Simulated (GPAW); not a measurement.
# SnPt (P6_3/mmc) in GPAW: phonons with PBEsol

Aim: the phonons of SnPt with PBEsol.

Program: GPAW 26.7.0. These are calculated values, not measurements. Logs are shortened: lines on timing, memory, paths and dates and some standing lists are left out, and cuts for length are marked. The log counts tension as positive stress, the text compression.

## Step 1: The crystal as given

The structure is hexagonal, space group P6_3/mmc (No. 194). The conventional cell has a = 4.101 Å, b = 4.101 Å, c = 5.441 Å, α = 90.00°, β = 90.00°, γ = 120.00°. Around Pt (site symmetry -3m) lie 2 Pt at 2.72 Å and 6 Sn at 2.73 Å. Sn (site symmetry -6m2) is surrounded by 6 Pt at 2.73 Å.

## Step 2: Phonons, PBEsol

run.py

```python
import json
import numpy as np
from ase import Atoms
from ase.constraints import FixSymmetry
from ase.filters import FrechetCellFilter
from ase.io import read, write
from ase.optimize import BFGS
from phonopy import Phonopy
from phonopy.structure.atoms import PhonopyAtoms
from gpaw import GPAW, PW, setup_paths

setup_paths.insert(0, '.')

atoms = read('SnPt.xyz')

calc = GPAW(mode=PW(600),
            xc='PBEsol',
            kpts={'size': (5, 5, 4), 'gamma': True},
            occupations={'name': 'fermi-dirac', 'width': 0.05},
            nbands=49,
            convergence={'density': 1e-06, 'eigenstates': 1e-09},
            maxiter=150,
            txt='gpaw.txt')
atoms.calc = calc
atoms.set_constraint(FixSymmetry(atoms))
BFGS(FrechetCellFilter(atoms), trajectory='relax.traj', logfile='-').run(fmax=0.005, steps=40)
atoms.set_constraint()
energy = atoms.get_potential_energy()
forces = atoms.get_forces()
stress = atoms.get_stress()
calc.write('gs.gpw')
write('result.traj', atoms)
print('Cell:', atoms.cell.cellpar().round(4))
print(atoms.get_scaled_positions().round(5))

def force_constants(scale):
    unit = PhonopyAtoms(symbols=atoms.get_chemical_symbols(), cell=atoms.cell[:] * scale**(1 / 3),
                        scaled_positions=atoms.get_scaled_positions())
    ph = Phonopy(unit, supercell_matrix=np.diag([2, 2, 2]), primitive_matrix=np.eye(3), symprec=1e-4)
    ph.generate_displacements(distance=0.01)
    forces = []
    for i, sc in enumerate(ph.supercells_with_displacements):
        a = Atoms(sc.symbols, cell=sc.cell, scaled_positions=sc.scaled_positions, pbc=True)
        c = GPAW(mode=PW(510),
                 xc='PBEsol',
                 kpts={'size': (3, 3, 2), 'gamma': True},
                 occupations={'name': 'fermi-dirac', 'width': 0.05},
                 nbands=312,
                 convergence={'density': 1e-06, 'eigenstates': 1e-09},
                 maxiter=150,
                 txt=f'disp-{scale:.3f}-{i:02d}.txt')
        a.calc = c
        f = a.get_forces()
        forces.append(f - f.mean(axis=0))
        print(f'displacement {i}: drift', f.mean(axis=0).round(5), flush=True)
    ph.forces = forces
    ph.produce_force_constants()
    ph.symmetrize_force_constants()
    return ph

qpoints = [[0.0, 0.0, 0.0], [0.0, 0.0, 0.5], [0.0, 0.5, 0.0], [0.0, 0.5, 0.5], [0.5, 0.0, 0.0], [0.5, 0.0, 0.5], [0.5, 0.5, 0.0], [0.5, 0.5, 0.5]]
results = {}
for scale in [1.0]:
    ph = force_constants(scale)
    ph.run_qpoints(qpoints)
    nu = ph.qpoints.frequencies * 33.35641  # THz to cm^-1
    results[f'{scale:.3f}'] = nu.tolist()
    for qp, f in zip(qpoints, nu):
        print(scale, np.round(qp, 4), f.round(2))

path = atoms.cell.bandpath('GMKGALHA,LM,KH', npoints=60, eps=1e-4)
ph.run_qpoints(path.kpts)
results['path'] = (ph.qpoints.frequencies * 33.35641).tolist()
results['path_q'] = path.kpts.tolist()
x, ticks, names = path.get_linear_kpoint_axis()
results['axis'] = [x.tolist(), list(ticks), names]
ph.run_mesh([15, 15, 15], is_gamma_center=True)
ph.run_thermal_properties(temperatures=[0, 100, 200, 300, 500, 800], cutoff_frequency=0.05)
tp = ph.thermal_properties
results['thermal'] = [list(v) for v in (tp.temperatures, tp.free_energy, tp.entropy, tp.heat_capacity)]
for t, fv, s, cv in zip(*results['thermal']):
    print(f'{t:6.0f} K  F {fv:9.4f} kJ/mol  S {s:9.4f} J/K/mol  Cv {cv:9.4f} J/K/mol')
json.dump(results, open('phonons.json', 'w'))
```

SnPt.xyz

```xyz
4
Lattice="4.1014000000 0.0000000000 0.0000000000 -2.0507000000 3.5519165911 0.0000000000 0.0000000000 0.0000000000 5.4405000000" Properties=species:S:1:pos:R:3 pbc="T T T"
Pt     0.0000000000      0.0000000000      2.7202500000
Pt     0.0000000000      0.0000000000      0.0000000000
Sn     2.0507000002      1.1839721969      4.0803750000
Sn    -0.0000000002      2.3679443942      1.3601250000
```

Potentials or basis: PAW data sets generated in the run's folder for this functional, pw.

On the command line:

```
$ gpaw-setup -f PBEsol Pt Sn
$ OMP_NUM_THREADS=1 python run.py
```

gpaw.txt:

```text
__  _  _
 | _ |_)|_||  |
 |__||  | ||/\| - 26.7.0

Input parameters:
  mode=PW(ecut=600.0),
  convergence={'density': 1e-06, 'eigenstates': 1e-09},
  kpts=MonkhorstPack(size=(5, 5, 4), gamma=True),
  maxiter=150,
  nbands=49,
  occupations=Occupations(name='fermi-dirac', width=0.05),
  xc=XC(name='PBEsol')

Diagonalizing LCAO Hamiltonian
Converting LCAO to pw mode

             Sn

       PtSn

       Pt

Atoms  # Å, Bohr magnetons
|   | symbol |         x |        y |        z |    initial magnetic moments |
|---|--------|-----------|----------|----------|-----------------------------|
| 0 |     Pt |  0.000000 | 0.000000 | 2.720250 | ( 0.0000,  0.0000,  0.0000) |
| 1 |     Pt |  0.000000 | 0.000000 | 0.000000 | ( 0.0000,  0.0000,  0.0000) |
| 2 |     Sn |  2.050700 | 1.183972 | 4.080375 | ( 0.0000,  0.0000,  0.0000) |
| 3 |     Sn | -0.000000 | 2.367944 | 1.360125 | ( 0.0000,  0.0000,  0.0000) |

Unit cell  # Å
| periodic |         x |        y |        z |  lengths |     angles |
|----------|-----------|----------|----------|----------|------------|
|      yes |  4.101400 | 0.000000 | 0.000000 | 4.101400 |  90.000000 |
|      yes | -2.050700 | 3.551917 | 0.000000 | 4.101400 |  90.000000 |
|      yes |  0.000000 | 0.000000 | 5.440500 | 5.440500 | 120.000000 |

Number of symmetries: 12
Symmetry operations  # r_c * U_cc + t_c -> r_c
|    | kind |            matrix            |
|----|------|------------------------------|
|  0 |  σ   |  1, 1, 0,  0,-1, 0,  0, 0, 1 |
|  1 |  S6  |  1, 1, 0, -1, 0, 0,  0, 0,-1 |
|  2 |  E   |  1, 0, 0,  0, 1, 0,  0, 0, 1 |
|  3 |  C2  |  1, 0, 0, -1,-1, 0,  0, 0,-1 |
|  4 |  C2  |  0, 1, 0,  1, 0, 0,  0, 0,-1 |
|  5 |  C3  |  0, 1, 0, -1,-1, 0,  0, 0, 1 |
|  6 |  S6  |  0,-1, 0,  1, 1, 0,  0, 0,-1 |
|  7 |  σ   |  0,-1, 0, -1, 0, 0,  0, 0, 1 |
|  8 |  σ   | -1, 0, 0,  1, 1, 0,  0, 0, 1 |
[... 220 lines left out ...]
Atoms  # Å, Bohr magnetons
|   | symbol |         x |        y |        z |    initial magnetic moments |
|---|--------|-----------|----------|----------|-----------------------------|
| 0 |     Pt |  0.000000 | 0.000000 | 2.721037 | ( 0.0000,  0.0000,  0.0000) |
| 1 |     Pt |  0.000000 | 0.000000 | 0.000000 | ( 0.0000,  0.0000,  0.0000) |
| 2 |     Sn |  2.052377 | 1.184940 | 4.081555 | ( 0.0000,  0.0000,  0.0000) |
| 3 |     Sn | -0.000000 | 2.369881 | 1.360518 | ( 0.0000,  0.0000,  0.0000) |

Unit cell  # Å
| periodic |         x |        y |        z |  lengths |     angles |
|----------|-----------|----------|----------|----------|------------|
|      yes |  4.104754 | 0.000000 | 0.000000 | 4.104754 |  90.000000 |
|      yes | -2.052377 | 3.554821 | 0.000000 | 4.104754 |  90.000000 |
|      yes |  0.000000 | 0.000000 | 5.442073 | 5.442073 | 120.000000 |

Number of symmetries: 12
Symmetry operations  # r_c * U_cc + t_c -> r_c
|    | kind |            matrix            |
|----|------|------------------------------|
[... 170 lines left out ...]
  ----------------------------
  Free energy:     -25.919710
  Extrapolated:    -25.915083
[... 31 lines left out ...]
Stress tensor  # eV/Ang^3
|         x |         y |         z |
|-----------|-----------|-----------|
| -0.009621 | -0.000000 |  0.000000 |
| -0.000000 | -0.009621 |  0.000000 |
|  0.000000 |  0.000000 | -0.002549 |

Forces  # eV/Ang
|        x |       y |        z |
|----------|---------|----------|
| -0.00000 | 0.00000 |  0.00000 |  # Pt   0
|  0.00000 | 0.00000 |  0.00000 |  # Pt   1
| -0.00000 | 0.00000 |  0.00000 |  # Sn   2
|  0.00000 | 0.00000 | -0.00000 |  # Sn   3

Interpolating wave functions to new cell
[... 7 lines left out ...]
Atoms  # Å, Bohr magnetons
|   | symbol |         x |        y |        z |    initial magnetic moments |
|---|--------|-----------|----------|----------|-----------------------------|
| 0 |     Pt |  0.000000 | 0.000000 | 2.723863 | ( 0.0000,  0.0000,  0.0000) |
| 1 |     Pt |  0.000000 | 0.000000 | 0.000000 | ( 0.0000,  0.0000,  0.0000) |
| 2 |     Sn |  2.060393 | 1.189569 | 4.085795 | ( 0.0000,  0.0000,  0.0000) |
| 3 |     Sn | -0.000000 | 2.379137 | 1.361932 | ( 0.0000,  0.0000,  0.0000) |

Unit cell  # Å
| periodic |         x |         y |        z |  lengths |     angles |
|----------|-----------|-----------|----------|----------|------------|
|      yes |  4.120787 | -0.000000 | 0.000000 | 4.120787 |  90.000000 |
|      yes | -2.060393 |  3.568706 | 0.000000 | 4.120787 |  90.000000 |
|      yes |  0.000000 |  0.000000 | 5.447726 | 5.447726 | 120.000000 |

Number of symmetries: 12
Symmetry operations  # r_c * U_cc + t_c -> r_c
|    | kind |            matrix            |
|----|------|------------------------------|
|  0 |  σ   |  1, 1, 0,  0,-1, 0,  0, 0, 1 |
|  1 |  S6  |  1, 1, 0, -1, 0, 0,  0, 0,-1 |
|  2 |  E   |  1, 0, 0,  0, 1, 0,  0, 0, 1 |
|  3 |  C2  |  1, 0, 0, -1,-1, 0,  0, 0,-1 |
|  4 |  C2  |  0, 1, 0,  1, 0, 0,  0, 0,-1 |
|  5 |  C3  |  0, 1, 0, -1,-1, 0,  0, 0, 1 |
|  6 |  S6  |  0,-1, 0,  1, 1, 0,  0, 0,-1 |
|  7 |  σ   |  0,-1, 0, -1, 0, 0,  0, 0, 1 |
|  8 |  σ   | -1, 0, 0,  1, 1, 0,  0, 0, 1 |
[... 437 lines left out ...]
No gap
No difference between direct/indirect transitions

Stress tensor  # eV/Ang^3
|         x |         y |        z |
|-----------|-----------|----------|
| -0.000503 | -0.000000 | 0.000000 |
| -0.000000 | -0.000503 | 0.000000 |
|  0.000000 |  0.000000 | 0.003731 |

Forces  # eV/Ang
|        x |       y |        z |
|----------|---------|----------|
| -0.00000 | 0.00000 |  0.00000 |  # Pt   0
|  0.00000 | 0.00000 |  0.00000 |  # Pt   1
|  0.00000 | 0.00000 | -0.00002 |  # Sn   2
|  0.00000 | 0.00000 |  0.00002 |  # Sn   3

Interpolating wave functions to new cell
[... 171 lines left out ...]
SCF iterations
|iter     | |      energy | eigst |  dens |
|---------|-|-------------|-------|-------|
|iter:   1| |  -25.919608 | -2.50 |       |
|iter:   2| |  -25.919547 | -4.87 | -2.99 |
|iter:   3| |  -25.919172c| -5.28 | -3.03 |
|iter:   4| |  -25.919144c| -6.10 | -3.51 |
|iter:   5| |  -25.919141c| -7.36 | -4.12 |
|iter:   6| |  -25.919142c| -8.14 | -4.54 |
|iter:   7| |  -25.919142c| -8.91 | -5.15 |
|iter:   8| |  -25.919142c| -9.42c| -5.27 |
|iter:   9| |  -25.919142c|-10.05c| -5.96 |
|iter:  10| |  -25.919142c|-10.24c| -6.47c|

Converged in 10 steps
Energy contributions relative to reference atoms: (reference = -1336342.988693)

Energy contributions:
  Kinetic:          -1.053668
  Coulomb:          -0.954364
  Zero:             -1.215962
  External:          0.000000
  Xc:              -22.690785
  Entropy:          -0.008725
  Spinorbit:         0.000000
  ----------------------------
  Free energy:     -25.923504
  Extrapolated:    -25.919142
[... 272 lines left out ...]
No gap
No difference between direct/indirect transitions

Stress tensor  # eV/Ang^3
|        x |         y |         z |
|----------|-----------|-----------|
| 0.000204 |  0.000000 |  0.000000 |
| 0.000000 |  0.000204 | -0.000000 |
| 0.000000 | -0.000000 |  0.000208 |

Forces  # eV/Ang
|        x |        y |        z |
|----------|----------|----------|
| -0.00000 | -0.00000 |  0.00000 |  # Pt   0
| -0.00000 |  0.00000 |  0.00000 |  # Pt   1
| -0.00000 |  0.00000 | -0.00003 |  # Sn   2
|  0.00000 |  0.00000 |  0.00003 |  # Sn   3

# Writing to gs.gpw (mode='')
```

Run time: 85 min. Hardware: 1 thread of Intel Xeon Platinum 8488C (Sapphire Rapids), shared host; peak memory 1.9 GiB.

What came out:

```yaml
Free_energy: -25.9235 eV
Relaxed_volume: 20.03 Å³/atom
Relaxed_cell: a = 4.126 Å, b = 4.126 Å, c = 5.434 Å, α = 90.00°, β = 90.00°, γ = 120.00°
Space_group_after_relaxing_to_0.05_Å: P6_3/mmc (No. 194)
Pressure_after_relaxing: 0.0 GPa
Band_gap_on_the_k_mesh: none (metal or under the smearing width)
Highest_phonon_frequency: 203 cm⁻¹
```

Final structure:
```cif
data_structure
_symmetry_space_group_name_H-M 'P 1'
_symmetry_Int_Tables_number 1
_cell_length_a 4.1258
_cell_length_b 4.1258
_cell_length_c 5.4335
_cell_angle_alpha 90.000
_cell_angle_beta 90.000
_cell_angle_gamma 120.000
_cell_volume 80.10
loop_
_atom_site_label
_atom_site_type_symbol
_atom_site_fract_x
_atom_site_fract_y
_atom_site_fract_z
_atom_site_occupancy
Pt1 Pt 0.00000 0.00000 0.50000 1
Pt2 Pt 0.00000 0.00000 0.00000 1
Sn1 Sn 0.66667 0.33333 0.75000 1
Sn2 Sn 0.33333 0.66667 0.25000 1
```

Phonon frequencies in cm⁻¹ (negative: imaginary):
```csv
q point,frequencies
"(0.000, 0.000, 0.000)",0 0 0 76 76 120 135 138 138 163 163 190
"(0.000, 0.000, 0.500)",55 55 55 55 112 112 152 152 152 152 157 157
"(0.000, 0.500, 0.000)",47 51 78 84 101 114 120 138 138 168 171 203
"(0.000, 0.500, 0.500)",64 64 80 80 107 107 136 136 155 155 177 177
"(0.500, 0.000, 0.000)",47 51 78 84 101 114 120 138 138 168 171 203
"(0.500, 0.000, 0.500)",64 64 80 80 107 107 136 136 155 155 177 177
"(0.500, 0.500, 0.000)",47 51 78 84 101 114 120 138 138 168 171 203
"(0.500, 0.500, 0.500)",64 64 80 80 107 107 136 136 155 155 177 177
```

Caveat: the cutoff is short for stress and forces, so pressures can be off by a GPa or more; phonon bands are interpolated from a small supercell. The run has no spin-orbit coupling, so splittings on Pt are missing.
